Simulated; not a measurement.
Crystal: Cu.

```
Cu
1.0
     1.21846   -3.97638    0.00000
     1.21846    3.97638    0.00000
     0.00000    0.00000    2.47550
Cu
2
Direct
  0.86613 0.13387 0.75000
  0.13387 0.86613 0.25000
```

This isn't the form of Cu at room conditions, which is fcc.

Program: an electronic-structure code. Alike in all runs: task band structure; potentials or basis all-electron LAPW, scalar-relativistic; no spin polarisation; cell as given; k mesh 11 × 11 × 11; smearing fermi-dirac 0.05 eV; basis error allowed 0.001 eV/atom.

Order these runs on this cell by their pressure, lowest first.
A. level PBEsol; cutoff (eV) 329
B. level r2SCAN; cutoff (eV) 329
C. level LDA; cutoff (eV) 330

C (-7.6 GPa), A (-1.5 GPa), B (0.2 GPa).

Not every run made on this cell is shown here.

Time and hardware: 3 timed runs behind this needed 51 s to 2.4 min of wall time each, on one thread of AMD EPYC 7R43 (Zen 3) or Intel Xeon at 2.5 GHz (Skylake/Cascade Lake). Shared hosts; development build.
